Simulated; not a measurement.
CaGe2Pd2:

```
Pd Ge Ca
1.0
    -2.15458    2.15458    5.05605
     2.15458   -2.15458    5.05605
     2.15458    2.15458   -5.05605
Pd Ge Ca
2 2 1
Direct
  0.25000 0.75000 0.50000
  0.75000 0.25000 0.50000
  0.62379 0.62379 0.00000
  0.37621 0.37621 0.00000
  0.00000 0.00000 0.00000
```

The cell is a database's computed one.

A run of the program on this cell left the log below. Logs are shortened: lines on timing, memory, paths and dates and some standing lists are left out, and cuts for length are marked.

```text
Warning: RAYON_NUM_THREADS=2 ignored (pool sized by the plan → 2); use --threads N
Engine: dft, aarch64-unknown-linux-gnu
Pseudopotentials: kind: paw
Pseudopotential: Pd, paw, valence charge 18, recommended cutoff 420 eV (normal), Pd.paw
Pseudopotential: Ge, paw, valence charge 14, recommended cutoff 420 eV (normal), Ge.paw
Pseudopotential: Ca, paw, valence charge 10, recommended cutoff 420 eV (normal), Ca.paw
Functional definition: RPBE
  parameter kappa = 0.804
  parameter beta = 0.06672455060314922
  exchange = rpbe_x(kappa = kappa, mu = beta*pi^2/3)
  correlation = pbe_c(beta = beta)
Crystal: 5 atoms, lattice volume = 93.885 Å³
Basis set: ecut = 420 eV, 1825 PW (Γ), exchange–correlation on 80×80×80 points (8 copies of the dense FFT grid, shifted against one another)
Bands: 45, of which v1, the nominal top of the filled ones, is band 37 counted from 1 (36 counted from 0)
Symmetry: 16 space group operations
Space group: I4/mmm (ITA 139), of the structure as read, at distance tolerance 4.5e-5 Å
k-points: 75 of 729
[... 99 lines left out ...]
  E_aug_tail   = 0.001034  (compensation charges beyond the density's cutoff)
  E_ewald      = -8088.887774
  E_core_change = -0.632737  (= ΣΔE_core)
  E_smearing   = -0.024723  (= −TS)
  E_closure    = -0.000000  (closes the sum)
  Σ components = -24387.199656   (vs F -24387.199656, Δ=0.00e0)
--- Forces (eV/Å), atoms counted from 1 ---
  atom   1  Pd     0.00000000    -0.00000000     0.00000000
  atom   2  Pd     0.00000000     0.00000000     0.00000000
  atom   3  Ge    -0.00000000    -0.00000000     0.00018499
  atom   4  Ge    -0.00000000    -0.00000000    -0.00018499
  atom   5  Ca     0.00000000     0.00000000    -0.00000000
  max |Σ_I F_I| component: 2.78e-17 eV/Å
--- Stress (GPa, compression-positive) ---
        0.029723       0.000000       0.000000
        0.000000       0.029723       0.000000
        0.000000       0.000000      -0.026464
  P = ⅓ Tr σ = 0.0110 GPa (0.110 kbar)
--- Band table (eV; the first three rows and the last of 75) ---
  k-point 0: bands = ["-72.3224", "-72.3161", "-38.0992", "-38.0992", "-38.0487", "-38.0487", "-38.0487", "-38.0387", "-29.0068", "-12.1650", "-12.1061", "-12.1061", "-12.0573", "-12.0523", "-12.0471", "-12.0471", "-12.0464", "-12.0348", "-12.0070", "-9.9520", "-9.9520", "-9.9280", "1.7797", "4.5048", "7.0793", "8.0078", "8.0078", "8.2369", "9.3408", "9.4298", "9.4298", "9.8564", "10.1105", "10.5173", "10.8959", "11.7489", "11.7489", "13.5258", "14.0761", "14.0761", "15.1815", "15.9035", "16.5968", "16.6675", "16.7718"]
  k-point 1: bands = ["-72.3220", "-72.3165", "-38.0999", "-38.0928", "-38.0553", "-38.0482", "-38.0481", "-38.0393", "-29.0066", "-12.1650", "-12.1066", "-12.1064", "-12.0572", "-12.0521", "-12.0475", "-12.0472", "-12.0464", "-12.0351", "-12.0068", "-9.9549", "-9.9542", "-9.9277", "1.9111", "4.5307", "7.2078", "7.8525", "8.1023", "8.3687", "8.9294", "9.3794", "9.8030", "9.9561", "9.9908", "10.3156", "10.4510", "11.6006", "11.8512", "12.8088", "13.4032", "14.9698", "15.5967", "16.2367", "16.4382", "16.9148", "17.0984"]
  k-point 2: bands = ["-72.3211", "-72.3174", "-38.1016", "-38.0765", "-38.0720", "-38.0468", "-38.0465", "-38.0407", "-29.0060", "-12.1651", "-12.1082", "-12.1073", "-12.0568", "-12.0514", "-12.0483", "-12.0473", "-12.0463", "-12.0359", "-12.0063", "-9.9618", "-9.9600", "-9.9266", "2.2489", "4.5959", "7.2825", "7.8929", "8.3560", "8.6435", "8.6811", "8.8638", "9.6405", "9.7336", "9.8276", "10.2057", "10.3922", "11.3290", "11.8598", "12.0399", "12.7803", "15.8425", "16.0095", "16.0414", "16.6150", "17.1840", "17.2481"]
  k-point 74: bands = ["-72.3222", "-72.3163", "-38.0978", "-38.0977", "-38.0503", "-38.0503", "-38.0485", "-38.0390", "-29.0065", "-12.1657", "-12.1080", "-12.1077", "-12.0597", "-12.0497", "-12.0458", "-12.0455", "-12.0426", "-12.0388", "-12.0058", "-9.9549", "-9.9513", "-9.9322", "2.6613", "3.2284", "7.2470", "8.1561", "8.1634", "8.3375", "8.8694", "9.1100", "9.1405", "9.5536", "10.0463", "10.5846", "10.8350", "11.6323", "13.6822", "14.1933", "14.6483", "15.3474", "15.7314", "15.7643", "15.8990", "15.9475", "16.7126"]
--- Relaxed structure (4 steps of the walk, 4 accepted, 1 SCFs on fresh bases) ---
  F+E_penalty+E_count = -24387.19965630 eV   max|allowed force component| = 1.850e-4 eV/Å   (the final SCF, on the basis selected at the relaxed cell)
  cell:  # Å, volume = 99.4723 Å³
    - [-2.203757706995296, 2.203757706995296, 5.120523166239621]
    - [2.203757706995296, -2.203757706995296, 5.120523166239621]
    - [2.203757706995296, 2.203757706995296, -5.120523166239621]
  atoms:
    - { symbol: Pd, position: [0.24999999999999992, 0.7500000000000001, 0.5000000000000001] }
    - { symbol: Pd, position: [0.7500000000000001, 0.24999999999999992, 0.5000000000000001] }
    - { symbol: Ge, position: [0.6255550949427425, 0.6255550949427425, -2.2650582409728114e-34] }
    - { symbol: Ge, position: [0.3744449050572574, 0.3744449050572574, -1.2326730065192267e-34] }
    - { symbol: Ca, position: [-3.430983869746853e-20, -3.430983869746851e-20, 4.1900485483394263e-35] }
```

Q: What input gives this log?

A: Relaxation of cell and atoms with RPBE, no spin polarisation. The files as run (others can give the same):

input.yaml
```yaml
crystal:
  lattice:
    - [-2.1545804327, 2.1545804327, 5.0560525547]
    - [2.1545804327, -2.1545804327, 5.0560525547]
    - [2.1545804327, 2.1545804327, -5.0560525547]
  atoms:
    - { symbol: Pd, position: [0.25, 0.75, 0.5] }
    - { symbol: Pd, position: [0.75, 0.25, 0.5] }
    - { symbol: Ge, position: [0.6237858, 0.6237858, 0.0] }
    - { symbol: Ge, position: [0.3762142, 0.3762142, 0.0] }
    - { symbol: Ca, position: [0.0, 0.0, 0.0] }
hamiltonian:
  xc: rpbe
  pseudopotentials: { kind: paw }
kpoints:
  mp_grid: { grid: [9, 9, 9] }
scf:
  occupations: { method: fermi_dirac, width: 0.05 }
output:
  forces: true
  stress: true
  eigenvalues: true
  write_density: true
  write_potential: true
  elf: true
  volumetric_format: npy
relax:
  f_tol: 0.01
  max_steps: 40
  cell: { stress_tol: 0.05 }
```

Potentials or basis: built-in PAW.
Launch:
```sh
$ dft run input.yaml --threads 2 --pin off --max-ram 5632MiB --backend cpu --events-out ev --progress --plain --runs-dir out
```

Caveat: the plane-wave basis is chosen anew once the cell has moved, so the energies of steps on either side of that aren't comparable; the PAW data sets come from PBE, with cores solved anew for the run's functional, which leaves a small shift of forces and pressure.

Timing: the RPBE cell relaxation behind this (5 atoms in its input) took 55 s (wall time) on 2 threads of Arm Neoverse V1, with a peak memory of 0.6 GiB. The host was shared, so the time is rough. The program was a development build.
